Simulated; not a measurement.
Input file:

```yaml
crystal:
  lattice:
    - [4.6596189572, 0.0, 0.0]
    - [-2.3298094786, 4.0353483889, 0.0]
    - [0.0, 0.0, 11.413688841]
  atoms:
    - { symbol: Zr, position: [0.3333333333, 0.6666666667, 0.0833333333] }
    - { symbol: Zr, position: [0.0, 0.0, 0.25] }
    - { symbol: Zr, position: [0.6666666667, 0.3333333333, 0.4166666667] }
    - { symbol: Rh, position: [0.0, 0.0, 0.0] }
    - { symbol: Rh, position: [0.6666666667, 0.3333333333, 0.1666666667] }
    - { symbol: Rh, position: [0.3333333333, 0.6666666667, 0.3333333333] }
    - { symbol: Rh, position: [0.3333333333, 0.6666666667, 0.5833333333] }
    - { symbol: Rh, position: [0.0, 0.0, 0.75] }
    - { symbol: Rh, position: [0.6666666667, 0.3333333333, 0.9166666667] }
    - { symbol: Zr, position: [1.0, 1.0, 0.5] }
    - { symbol: Zr, position: [0.6666666667, 0.3333333333, 0.6666666667] }
    - { symbol: Zr, position: [0.3333333333, 0.6666666667, 0.8333333333] }
basis:
  ecutwfc: 420
kpoints:
  mp_grid: { grid: [9, 9, 3] }
hamiltonian:
  xc: pbe
scf:
  occupations: { method: gaussian, width: 0.1 }
output:
  forces: true
  stress: true
  eigenvalues: true
  populations: true
relax:
  adjacent_minimum: "off"
  f_tol: 0.02
  max_steps: 45
  cell: { fix: [a, b, alpha, beta, gamma], stress_tol: 0.1 }
```

Command:
```bash
dft run input.yaml --threads 2 --pin off --max-ram 5120MiB --backend cpu --events-out ev --progress --plain --runs-dir out
```

Computed with DFT PBE, scalar-relativistic, plane waves, PAW.

Part of what the program printed, abridged (iterations and final results):

```
SCF iter   1: F=—  HF=-63526.755143 eV  |F-HF|=—  |Δ(HF+E_count)|=         —  Δρ=9.65e-3  dr2=6.42e-1  ethr=1.77e-3  ⟨swp⟩=4.5  Hψ=9701  notcnv=0
SCF iter   2: F=—  HF=-63526.737341 eV  |F-HF|=—  |Δ(HF+E_count)|=   1.78e-2  Δρ=4.03e-3  dr2=1.45e-1  ethr=3.69e-4  ⟨swp⟩=1.0  Hψ=3751  notcnv=0  defer=1
SCF iter   3: F=—  HF=-63526.731666 eV  |F-HF|=—  |Δ(HF+E_count)|=   5.67e-3  Δρ=8.85e-4  dr2=4.87e-3  ethr=8.36e-5  ⟨swp⟩=1.2  Hψ=3050  notcnv=0  defer=1
SCF iter   4: F=—  HF=-63526.731329 eV  |F-HF|=—  |Δ(HF+E_count)|=   3.36e-4  Δρ=2.05e-4  dr2=3.64e-4  ethr=2.80e-6  ⟨swp⟩=2.5  Hψ=4472  notcnv=0  defer=1
SCF iter   5: F=—  HF=-63526.731299 eV  |F-HF|=—  |Δ(HF+E_count)|=   3.09e-5  Δρ=6.01e-5  dr2=2.12e-5  ethr=2.09e-7  ⟨swp⟩=1.2  Hψ=3027  notcnv=0  defer=1
SCF iter   6: F=—  HF=-63526.731693 eV  |F-HF|=—  |Δ(HF+E_count)|=   3.94e-4  Δρ=1.81e-5  dr2=7.37e-7  ethr=1.22e-8  ⟨swp⟩=2.3  Hψ=4129  notcnv=0  defer=1
SCF iter   7: F=-63526.731693 eV  HF=-63526.731693 eV  |F-HF|=2.39e-8  |Δ(HF+E_count)|=   5.93e-8  Δρ=4.02e-6  dr2=4.26e-8  ethr=5.75e-11  ⟨swp⟩=8.1  Hψ=12676  notcnv=0
SCF 1 converged in 7 iterations: F = -63526.731693 eV  dr2 = 4.26e-8
relax step   1: F+E_penalty+E_count = -63526.73169268 eV  Δ(F+E_penalty+E_count) = +0.000e0 eV  max|allowed force component| = 1.849e0 eV/Å  Δτ_max = 0.0000 Å  P = -1.155 GPa  Ω = 214.614 Å³  fix = [a, b, alpha, beta, gamma]  reactions: a -2.996, b -2.996 GPa (7 SCF iters, dr2 threshold 1.00e-7 eV, accepted)
Crystal: 12 atoms, lattice volume = 216.865 Å³
Basis set: ecut = 420 eV, 4245 PW (Γ), exchange–correlation on 64×64×160 points (8 copies of the dense FFT grid, shifted against one another)
Initial density: handed on by an earlier stage of this run
Initial wavefunctions: those handed on with the density
SCF iter   1: F=—  HF=-63528.888653 eV  |F-HF|=—  |Δ(HF+E_count)|=         —  Δρ=3.45e-2  dr2=3.25e1  ethr=3.10e-3  ⟨swp⟩=7.5  Hψ=11469  notcnv=0  defer=1
SCF iter   2: F=—  HF=-63527.927901 eV  |F-HF|=—  |Δ(HF+E_count)|=   9.61e-1  Δρ=1.76e-2  dr2=1.01e1  ethr=3.10e-3  ⟨swp⟩=1.0  Hψ=3751  notcnv=0  defer=10
SCF iter   3: F=—  HF=-63527.482389 eV  |F-HF|=—  |Δ(HF+E_count)|=   4.46e-1  Δρ=3.71e-3  dr2=1.25e-1  ethr=3.10e-3  ⟨swp⟩=2.0  Hψ=3607  notcnv=0  defer=17
SCF iter   4: F=—  HF=-63527.471743 eV  |F-HF|=—  |Δ(HF+E_count)|=   1.06e-2  Δρ=1.45e-3  dr2=1.25e-2  ethr=7.16e-5  ⟨swp⟩=1.4  Hψ=3510  notcnv=0  defer=221
SCF iter   5: F=—  HF=-63527.469919 eV  |F-HF|=—  |Δ(HF+E_count)|=   1.82e-3  Δρ=3.58e-4  dr2=6.81e-4  ethr=7.17e-6  ⟨swp⟩=2.0  Hψ=4098  notcnv=0  defer=221
SCF iter   6: F=—  HF=-63527.470273 eV  |F-HF|=—  |Δ(HF+E_count)|=   3.54e-4  Δρ=1.15e-4  dr2=5.37e-5  ethr=3.91e-7  ⟨swp⟩=2.2  Hψ=4389  notcnv=0  defer=222
SCF iter   7: F=—  HF=-63527.470267 eV  |F-HF|=—  |Δ(HF+E_count)|=   5.32e-6  Δρ=2.86e-5  dr2=1.63e-6  ethr=3.08e-8  ⟨swp⟩=2.1  Hψ=3980  notcnv=0  defer=222
SCF iter   8: F=-63527.470267 eV  HF=-63527.470267 eV  |F-HF|=2.16e-7  |Δ(HF+E_count)|=   9.71e-8  Δρ=8.83e-6  dr2=2.92e-7  ethr=6.90e-10  ⟨swp⟩=9.7  Hψ=11872  notcnv=0
SCF 2 converged in 8 iterations: F = -63527.470267 eV  dr2 = 2.92e-7
relax step   2: F+E_penalty+E_count = -63527.47026700 eV  Δ(F+E_penalty+E_count) = -7.386e-1 eV  max|allowed force component| = 4.639e-1 eV/Å  Δτ_max = 0.1949 Å  P = -0.370 GPa  Ω = 216.865 Å³  energy of the carried Pulay correction = -7.914e-4 eV  fix = [a, b, alpha, beta, gamma]  reactions: a -1.557, b -1.557 GPa (8 SCF iters, dr2 threshold 1.20e-6 eV, accepted)
Crystal: 12 atoms, lattice volume = 220.321 Å³
Basis set: ecut = 420 eV, 4329 PW (Γ), exchange–correlation on 64×64×160 points (8 copies of the dense FFT grid, shifted against one another)
SCF iter   1: F=—  HF=-63527.605191 eV  |F-HF|=—  |Δ(HF+E_count)|=         —  Δρ=1.00e-2  dr2=3.24e-1  ethr=1.85e-4  ⟨swp⟩=1.0  Hψ=15586  notcnv=0
SCF iter   2: F=—  HF=-63527.558621 eV  |F-HF|=—  |Δ(HF+E_count)|=   4.66e-2  Δρ=5.42e-3  dr2=1.02e-1  ethr=1.85e-4  ⟨swp⟩=1.0  Hψ=3255  notcnv=0
SCF iter   3: F=—  HF=-63527.538873 eV  |F-HF|=—  |Δ(HF+E_count)|=   1.97e-2  Δρ=1.26e-3  dr2=2.17e-3  ethr=5.88e-5  ⟨swp⟩=2.0  Hψ=5212  notcnv=0
SCF iter   4: F=—  HF=-63527.538666 eV  |F-HF|=—  |Δ(HF+E_count)|=   2.07e-4  Δρ=4.03e-4  dr2=2.92e-4  ethr=1.25e-6  ⟨swp⟩=2.1  Hψ=5476  notcnv=0
SCF iter   5: F=—  HF=-63527.539067 eV  |F-HF|=—  |Δ(HF+E_count)|=   4.02e-4  Δρ=1.13e-4  dr2=4.68e-5  ethr=1.68e-7  ⟨swp⟩=2.4  Hψ=5374  notcnv=0
SCF iter   6: F=—  HF=-63527.539063 eV  |F-HF|=—  |Δ(HF+E_count)|=   4.65e-6  Δρ=4.45e-5  dr2=2.62e-6  ethr=2.69e-8  ⟨swp⟩=2.0  Hψ=4423  notcnv=0
SCF iter   7: F=-63527.539062 eV  HF=-63527.539063 eV  |F-HF|=1.11e-7  |Δ(HF+E_count)|=   2.59e-7  Δρ=7.24e-6  dr2=1.60e-7  ethr=6.90e-10  ⟨swp⟩=4.9  Hψ=10198  notcnv=0
SCF 3 converged in 7 iterations: F = -63527.539062 eV  dr2 = 1.60e-7
relax step   3: F+E_penalty+E_count = -63527.53906245 eV  Δ(F+E_penalty+E_count) = -6.880e-2 eV  max|allowed force component| = 3.015e-1 eV/Å  Δτ_max = 0.0849 Å  P = -2.542 GPa  Ω = 220.321 Å³  energy of the carried Pulay correction = -1.990e-3 eV  fix = [a, b, alpha, beta, gamma]  reactions: a -3.574, b -3.574 GPa (7 SCF iters, dr2 threshold 1.20e-6 eV, accepted)
Crystal: 12 atoms, lattice volume = 220.033 Å³
Basis set: ecut = 420 eV, 4305 PW (Γ), exchange–correlation on 64×64×160 points (8 copies of the dense FFT grid, shifted against one another)
SCF iter   1: F=—  HF=-63527.564427 eV  |F-HF|=—  |Δ(HF+E_count)|=         —  Δρ=3.73e-3  dr2=3.75e-1  ethr=2.15e-4  ⟨swp⟩=1.0  Hψ=10917  notcnv=0
SCF iter   2: F=—  HF=-63527.554607 eV  |F-HF|=—  |Δ(HF+E_count)|=   9.82e-3  Δρ=1.93e-3  dr2=1.23e-1  ethr=2.15e-4  ⟨swp⟩=1.0  Hψ=3255  notcnv=0
SCF iter   3: F=—  HF=-63527.549895 eV  |F-HF|=—  |Δ(HF+E_count)|=   4.71e-3  Δρ=4.63e-4  dr2=1.52e-3  ethr=7.05e-5  ⟨swp⟩=1.0  Hψ=3255  notcnv=0
SCF iter   4: F=—  HF=-63527.549790 eV  |F-HF|=—  |Δ(HF+E_count)|=   1.04e-4  Δρ=1.16e-4  dr2=9.14e-5  ethr=8.76e-7  ⟨swp⟩=1.2  Hψ=3266  notcnv=0
SCF iter   5: F=—  HF=-63527.550217 eV  |F-HF|=—  |Δ(HF+E_count)|=   4.27e-4  Δρ=4.05e-5  dr2=1.21e-5  ethr=5.25e-8  ⟨swp⟩=1.2  Hψ=3261  notcnv=0
SCF iter   6: F=-63527.550216 eV  HF=-63527.550216 eV  |F-HF|=1.44e-7  |Δ(HF+E_count)|=   8.87e-7  Δρ=1.67e-5  dr2=3.23e-7  ethr=6.90e-10  ⟨swp⟩=4.7  Hψ=11807  notcnv=0
SCF 4 converged in 6 iterations: F = -63527.550216 eV  dr2 = 3.23e-7
relax step   4: F+E_penalty+E_count = -63527.55021606 eV  Δ(F+E_penalty+E_count) = -1.115e-2 eV  max|allowed force component| = 2.820e-2 eV/Å  Δτ_max = 0.0292 Å  P = -2.231 GPa  Ω = 220.033 Å³  energy of the carried Pulay correction = -1.891e-3 eV  fix = [a, b, alpha, beta, gamma]  reactions: a -3.321, b -3.321 GPa (6 SCF iters, dr2 threshold 1.20e-6 eV, accepted)
Crystal: 12 atoms, lattice volume = 219.957 Å³
SCF iter   1: F=—  HF=-63527.550191 eV  |F-HF|=—  |Δ(HF+E_count)|=         —  Δρ=4.44e-4  dr2=9.92e-4  ethr=5.70e-7  ⟨swp⟩=1.8  Hψ=10552  notcnv=0
SCF iter   2: F=—  HF=-63527.550112 eV  |F-HF|=—  |Δ(HF+E_count)|=   7.92e-5  Δρ=2.35e-4  dr2=3.06e-4  ethr=5.70e-7  ⟨swp⟩=1.0  Hψ=3255  notcnv=0
SCF iter   3: F=—  HF=-63527.550072 eV  |F-HF|=—  |Δ(HF+E_count)|=   4.01e-5  Δρ=5.65e-5  dr2=6.73e-6  ethr=1.76e-7  ⟨swp⟩=2.1  Hψ=4204  notcnv=0
SCF iter   4: F=—  HF=-63527.550488 eV  |F-HF|=—  |Δ(HF+E_count)|=   4.17e-4  Δρ=1.45e-5  dr2=3.11e-7  ethr=3.87e-9  ⟨swp⟩=2.0  Hψ=4356  notcnv=0
SCF iter   5: F=—  HF=-63527.550488 eV  |F-HF|=—  |Δ(HF+E_count)|=   5.67e-8  Δρ=6.51e-6  dr2=8.10e-8  ethr=1.79e-10  ⟨swp⟩=1.2  Hψ=3347  notcnv=0
SCF iter   6: F=-63527.550488 eV  HF=-63527.550488 eV  |F-HF|=2.63e-9  |Δ(HF+E_count)|=   8.79e-9  Δρ=2.71e-6  dr2=7.16e-9  ethr=2.86e-11  ⟨swp⟩=3.3  Hψ=8988  notcnv=0
SCF 5 converged in 6 iterations: F = -63527.550488 eV  dr2 = 7.16e-9
relax step   5: F+E_penalty+E_count = -63527.55048836 eV  Δ(F+E_penalty+E_count) = -2.723e-4 eV  max|allowed force component| = 8.286e-3 eV/Å  Δτ_max = 0.0043 Å  P = -2.225 GPa  Ω = 219.957 Å³  energy of the carried Pulay correction = -1.865e-3 eV  fix = [a, b, alpha, beta, gamma]  reactions: a -3.329, b -3.329 GPa (6 SCF iters, dr2 threshold 4.97e-8 eV, accepted)
Initial wavefunctions: pseudopotential atomic-orbital guess (no wavefunctions were taken with the density)
SCF iter   1: F=—  HF=-63527.551569 eV  |F-HF|=—  |Δ(HF+E_count)|=         —  Δρ=3.02e-4  dr2=5.19e-6  ethr=2.58e-7  ⟨swp⟩=3.0  Hψ=17369  notcnv=0
SCF iter   2: F=—  HF=-63527.552337 eV  |F-HF|=—  |Δ(HF+E_count)|=   7.68e-4  Δρ=1.53e-4  dr2=1.30e-6  ethr=2.98e-9  ⟨swp⟩=2.1  Hψ=4800  notcnv=0
SCF iter   3: F=—  HF=-63527.552475 eV  |F-HF|=—  |Δ(HF+E_count)|=   1.37e-4  Δρ=3.20e-6  dr2=3.03e-9  ethr=7.48e-10  ⟨swp⟩=2.4  Hψ=5025  notcnv=0
SCF iter   4: F=-63527.552475 eV  HF=-63527.552475 eV  |F-HF|=1.60e-10  |Δ(HF+E_count)|=   3.77e-8  Δρ=4.43e-7  dr2=3.92e-10  ethr=1.74e-12  ⟨swp⟩=2.0  Hψ=5726  notcnv=0
SCF iter   5: F=-63527.552475 eV  HF=-63527.552475 eV  |F-HF|=2.91e-11  |Δ(HF+E_count)|=  4.37e-11  Δρ=1.38e-7  dr2=3.40e-11  ethr=1.00e-12  ⟨swp⟩=1.0  Hψ=3255  notcnv=0
SCF iter   6: F=-63527.552475 eV  HF=-63527.552475 eV  |F-HF|=0.00e0  |Δ(HF+E_count)|=  1.46e-11  Δρ=3.22e-8  dr2=2.34e-12  ethr=1.00e-12  ⟨swp⟩=2.0  Hψ=9087  notcnv=0
SCF 6 converged in 6 iterations: F = -63527.552475 eV  dr2 = 2.34e-12
SCF converged after 6 iterations
Free energy (F): -63527.552475 eV
Harris-Foulkes:  -63527.552475 eV  (|F-HF|=0.00e0)
Internal energy: -63527.508763 eV  (E = F + TS)
E sigma→0 (E₀):  -63527.530619 eV
Entropy (-TS):   -0.043712 eV (-3.643 meV/atom)
Fermi energy:    17.311084 eV
--- Per-component energies (eV) ---
  E_band       = -1368.144634
  E_kinetic    = 5441.146806
  E_local      = -15590.333167  (includes V_loc(G=0)·N_el)
  E_nonlocal   = 2611.057473
  E_hartree    = 5551.610878
  E_xc         = -2302.966750
  E_vxc        = -2818.698101  (∫ρ·V_xc dr)
  E_paw        = -39248.291948  (= ΣΔE_a)
  E_vpaw       = -2114.544778  (= ΣTr[D̂ρ^β])
  E_aug_tail   = 0.005361  (compensation charges beyond the density's cutoff)
  E_ewald      = -19989.737416
  E_smearing   = -0.043712  (= −TS)
--- Forces (eV/Å), atoms counted from 1 ---
  atom   1  Zr     0.00000000     0.00000000    -0.00818272
  atom   2  Zr     0.00000000     0.00000000     0.00248100
  atom   3  Zr     0.00000000     0.00000000     0.00585322
  atom   4  Rh     0.00000000     0.00000000     0.00181953
  atom   5  Rh     0.00000000     0.00000000    -0.00107666
  atom   6  Rh     0.00000000     0.00000000     0.00656289
  atom   7  Rh     0.00000000     0.00000000    -0.00656289
  atom   8  Rh     0.00000000     0.00000000     0.00107666
  atom   9  Rh     0.00000000     0.00000000    -0.00181953
  atom  10  Zr     0.00000000     0.00000000    -0.00585322
  atom  11  Zr     0.00000000     0.00000000    -0.00248100
  atom  12  Zr     0.00000000     0.00000000     0.00818272
--- Stress (GPa, compression-positive) ---
       -3.329668       0.000000       0.000000
        0.000000      -3.329668       0.000000
        0.000000       0.000000      -0.009937
  P = ⅓ Tr σ = -2.2231 GPa (-22.231 kbar)
--- Band table (eV; the first three rows and the last of 31) ---
  k-point 0: bands = ["-61.3273", "-61.3247", "-61.1155", "-61.1155", "-60.8046", "-60.7934", "-31.8615", "-31.7944", "-31.7334", "-31.7137", "-31.6224", "-31.4862", "-29.2460", "-29.2460", "-29.2421", "-29.2421", "-29.1818", "-29.1418", "-29.0611", "-29.0611", "-29.0608", "-29.0608", "-28.9678", "-28.9636", "-28.8009", "-28.7732", "-28.6959", "-28.6959", "-28.6412", "-28.6412", "-10.2517", "-9.9700", "-9.9700", "-9.9485", "-9.9485", "-9.9055", "-9.8392", "-9.8392", "-9.7705", "-9.7529", "-9.7529", "-9.6825", "-9.6825", "-9.6673", "-9.6230", "-9.4267", "-9.4267", "-9.4209", "10.7621", "11.9428", "12.3000", "12.7400", "12.7400", "13.2866", "13.2866", "13.7579", "13.8068", "13.8068", "13.8543" ...
  k-point 1: bands = ["-61.3273", "-61.3247", "-61.1155", "-61.1155", "-60.8046", "-60.7934", "-31.8614", "-31.7953", "-31.7284", "-31.7182", "-31.6221", "-31.4862", "-29.2460", "-29.2460", "-29.2421", "-29.2421", "-29.1818", "-29.1418", "-29.0611", "-29.0611", "-29.0608", "-29.0608", "-28.9680", "-28.9634", "-28.8009", "-28.7733", "-28.6959", "-28.6959", "-28.6412", "-28.6412", "-10.2525", "-9.9820", "-9.9820", "-9.9216", "-9.9216", "-9.8851", "-9.8659", "-9.8659", "-9.8052", "-9.7295", "-9.7295", "-9.6943", "-9.6943", "-9.6731", "-9.5950", "-9.4280", "-9.4265", "-9.4265", "10.9294", "11.3975", "12.8297", "12.8297", "12.9530", "13.0739", "13.0739", "13.6635", "13.8571", "14.0317", "14.0317" ...
  k-point 2: bands = ["-61.3273", "-61.3247", "-61.1155", "-61.1155", "-60.8043", "-60.7937", "-31.8616", "-31.7938", "-31.7334", "-31.7151", "-31.6199", "-31.4906", "-29.2461", "-29.2451", "-29.2422", "-29.2414", "-29.1821", "-29.1420", "-29.0611", "-29.0608", "-29.0601", "-29.0599", "-28.9680", "-28.9640", "-28.8008", "-28.7747", "-28.6966", "-28.6936", "-28.6412", "-28.6405", "-10.2536", "-9.9777", "-9.9776", "-9.9464", "-9.9442", "-9.9289", "-9.8469", "-9.8169", "-9.7956", "-9.7471", "-9.7295", "-9.7183", "-9.6831", "-9.6560", "-9.5980", "-9.4229", "-9.4197", "-9.4196", "10.9231", "12.0498", "12.3943", "12.8182", "12.8361", "13.2960", "13.3307", "13.6375", "13.7521", "13.8549", "13.8818" ...
  k-point 30: bands = ["-61.3273", "-61.3247", "-61.1154", "-61.1154", "-60.7990", "-60.7990", "-31.8604", "-31.7838", "-31.7333", "-31.7333", "-31.5641", "-31.5641", "-29.2417", "-29.2417", "-29.2381", "-29.2381", "-29.1849", "-29.1445", "-29.0574", "-29.0570", "-29.0560", "-29.0560", "-28.9685", "-28.9685", "-28.7928", "-28.7928", "-28.6974", "-28.6639", "-28.6639", "-28.6282", "-10.2646", "-10.0429", "-10.0226", "-10.0226", "-9.9700", "-9.9700", "-9.8433", "-9.8377", "-9.8377", "-9.7636", "-9.7094", "-9.7094", "-9.6015", "-9.6015", "-9.5635", "-9.4027", "-9.4027", "-9.3446", "13.0119", "13.0119", "13.0154", "13.2654", "13.2654", "13.2912", "13.3827", "13.3827", "13.4818", "13.6048", "13.6 ...
--- Relaxed structure (5 steps of the walk, 5 accepted, 1 SCFs on fresh bases) ---
  F+E_penalty+E_count = -63527.55247478 eV   max|allowed force component| = 8.183e-3 eV/Å   (the final SCF, on the basis selected at the relaxed cell)
  cell:  # Å, volume = 219.9572 Å³
    - [4.65961895, 0.0, 0.0]
    - [-2.32980947, 4.03534838, 0.0]
    - [0.0, 0.0, 11.69786876]
  atoms:
    - { symbol: Zr, position: [0.33333333, 0.66666666, 0.08182322] }
    - { symbol: Zr, position: [0.0, 0.0, 0.23867280] }
    - { symbol: Zr, position: [0.66666666, 0.33333333, 0.40100762] }
    - { symbol: Rh, position: [0.0, 0.0, 0.01756337] }
    - { symbol: Rh, position: [0.66666666, 0.33333333, 0.16698370] }
    - { symbol: Rh, position: [0.33333333, 0.66666666, 0.32583907] }
    - { symbol: Rh, position: [0.33333333, 0.66666666, 0.59082758] }
    - { symbol: Rh, position: [0.0, 0.0, 0.74968295] }
    - { symbol: Rh, position: [0.66666666, 0.33333333, 0.89910328] }
    - { symbol: Zr, position: [1.0, 1.0, 0.51565904] }
    - { symbol: Zr, position: [0.66666666, 0.33333333, 0.67799386] }
    - { symbol: Zr, position: [0.33333333, 0.66666666, 0.83484343] }
--- Löwdin populations: 12 sites ---
  site symbol q [e]
     0     Zr     11.7235
     1     Zr     11.7332
     2     Zr     11.9130
     3     Rh     17.0461
     4     Rh     17.0841
     5     Rh     16.9971
     6     Rh     16.9971
     7     Rh     17.0841
     8     Rh     17.0461
     9     Zr     11.9130
    10     Zr     11.7332
    11     Zr     11.7235
  spilling = 0.005782 (of n_electrons = 174.000000)
```

The relaxation met its thresholds.

Time: 90 s on 2 threads of Intel(R) Xeon(R) Platinum 8488C (Sapphire Rapids) (shared host), peak memory 1.1 GiB.